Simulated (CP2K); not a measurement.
Crystal: ScF3.

```
Sc F
1.0
     4.01245    0.00000    0.00000
     0.00000    4.01245    0.00000
     0.00000    0.00000    4.01245
Sc F
1 3
Cartesian
  0.0000 0.0000 0.0000
  0.0000 0.0000 2.0062
  0.0000 2.0062 0.0000
  2.0062 0.0000 0.0000
```

Base run:

```yaml
Program: CP2K 2026.2
Functional: r2SCAN
Potentials_or_basis: POTENTIAL_UZH Sc GTH-SCAN-q11, F GTH-SCAN-q7; TZVP-MOLOPT-SCAN-GTH basis
Density_cutoff: 14966 eV
k_mesh: 7 × 7 × 7
Occupations: fermi-dirac, width 0.1 eV
Spin: no spin polarisation
```

Its results: band gap on the k mesh 6.93 eV, indirect (least direct gap 7.46 eV); pressure 1.2 GPa.

Problem. The run is repeated on the same cell with these changes: functional from r2SCAN to SCAN; occupations from fermi-dirac, width 0.1 eV to fermi-dirac, width 0.0259 eV. What comes out?

Solution. Band gap on the k mesh 6.99 eV, indirect (least direct gap 7.50 eV); pressure 0.9 GPa.

Caveats: the basis of atomic orbitals isn't converged, which shifts pressures, moduli and gaps.

A k mesh can miss the band edges.

Wall times with 4 atoms in the input: SCAN band structure, 43 s; r2SCAN band structure, 44 s. They ran on 3 MPI ranks of Arm Neoverse V2. Launch command: `OMP_NUM_THREADS=1 mpirun -n 3 cp2k.psmp -i scf3_bands.inp -o scf3_bands.out`. This isn't a like-for-like benchmark. The hosts were shared, so the times are rough.
